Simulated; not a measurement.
A series in volume scale on YS

Results calculated with an electronic-structure code, not measured. Periodic Kohn-Sham DFT of a crystal at fixed atoms, scaled to volume_scale times the given cell; pressure positive in compression, energy less spherical unpolarised free atoms, largest_vzz the field gradient of largest size among the nuclei.

The cell before it is scaled or strained (space group Fm-3m, No. 225):
```
CELL_PARAMETERS angstrom
0.00000 2.74370 2.74370
2.74370 0.00000 2.74370
2.74370 2.74370 0.00000
ATOMIC_POSITIONS crystal
Y 0.50000 0.50000 0.50000
S 0.00000 0.00000 0.00000
```

Settings of every row: method frozen-core PAW; functional PBE; relativity scalar; k mesh 8x8x8; filling fermi-dirac; smearing width 0.01 eV; wave cutoff 420 eV; paw set soft_2.

Atom start moment: 0 on all atoms.

```
row  volume scale  V (Å³/atom)  pressure (GPa)
  1          0.95       19.622           8.315
  2         0.975       20.136           5.145
  3             1       20.653               ?
  4         1.025       21.171          -0.072
  5          1.05       21.687          -2.209
```

Question: what pressure should row 3 give?

Worked fit of pressure. Take u = (V_r/V)^(2/3) − 1 with V_r = 20.654 Å³ an atom, which is twice the finite (Eulerian) strain; such expansions in the strain, on which the Birch-Murnaghan equation of state is built, carry the rest volume and the bulk modulus. The shown rows have u = 0.03476, 0.01708, -0.01635, -0.03201. Least squares give pressure = 2.359 + 156.296 × u + 429.42 × u² GPa; a straight line predicts inner rows, each left out in turn, worse (root mean square 0.28 against 0.023 GPa). The rows lie off it by 0.004, -0.009, 0.010, -0.005 (root mean square 0.0074 GPa). The pressure vanishes at u = -0.0158, or V = 21.15 Å³ an atom, and there the bulk modulus at fixed shape and fractions is B = −V dP/dV = (2/3)(1 + u) dP/du = 93.7 GPa. The withheld row has u = 3e-05, so the fit gives 2.359 + 156.296 × (3e-05) + 429.42 × (3e-05)² = 2.364 GPa.

The calculation gave 2.366 GPa. The fit lies 0.002 GPa (0.019 % of the column's range) below it; its largest miss of a shown row is 0.010 GPa.

Timing: 5 timed runs behind this (inputs of 2 atoms) needed 1.1 to 6.6 s of wall time each (median 1.2 s), on one thread (processor not recorded). The program was a development build.
